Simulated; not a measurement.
Crystal: LiAl3.

```
Al Li
1.0
     3.99584    0.00000    0.00000
     0.00000    3.99584    0.00000
     0.00000    0.00000    3.99584
Al Li
3 1
Direct
  0.00000 0.50000 0.50000
  0.50000 0.00000 0.50000
  0.50000 0.50000 0.00000
  0.00000 0.00000 0.00000
```

The cell comes from a database or a generator and needn't be the stable form of this composition.

| Item | Value |
| --- | --- |
| Program | unnamed code |
| Task | single point |
| Functional | PBE |
| Potentials or basis | built-in PAW |
| Cutoff | 420 eV (not typed: the program's choice for these potentials) |
| k mesh | 7 × 7 × 7 |
| Occupations | fermi-dirac, width 0.05 eV |
| Spin | no spin polarisation |

On this cell: pressure 1.5 GPa; largest force zero by symmetry; band gap on the k mesh none (metal or under the smearing width).

The same run follows on a disturbed copy (atoms moved at random, drawn with an rms of 0.05 Å):

```xyz
4
Lattice="3.9958 0.0000 0.0000 0.0000 3.9958 0.0000 0.0000 0.0000 3.9958" Properties=species:S:1:pos:R:3 pbc="T T T"
Al   -0.0061    1.9642    1.9672
Al    2.0009    0.0128    2.0010
Al    2.0179    1.9739    0.0242
Li    0.0210   -0.0673    0.0078
```

What does the disturbed cell give?

The energy (extrapolated to zero smearing) moves by +3.5 meV/atom; pressure 1.6 GPa; largest force 0.234 eV/Å; band gap on the k mesh none (metal or under the smearing width).

Forces on the atoms (eV/Å):
```
Al   0.092  0.070  0.203
Al   0.009 -0.218  0.047
Al  -0.070  0.026 -0.190
Li  -0.031  0.122 -0.060
```

Stress tensor (GPa, compression positive):
```
 1.65  0.02  0.07
 0.02  1.61 -0.07
 0.07 -0.07  1.60
```

Timing: of two timed runs behind this (PBE single point; inputs of 4 atoms), the shorter took 0.62 s of wall time and the longer 5.7 s, on 2 threads of Arm Neoverse V2. Launch command: `dft run input.yaml --threads 2 --pin off --max-ram 5120MiB --backend cpu --events-out ev --progress --plain --runs-dir out`. The hosts were shared, and the program was a development build.
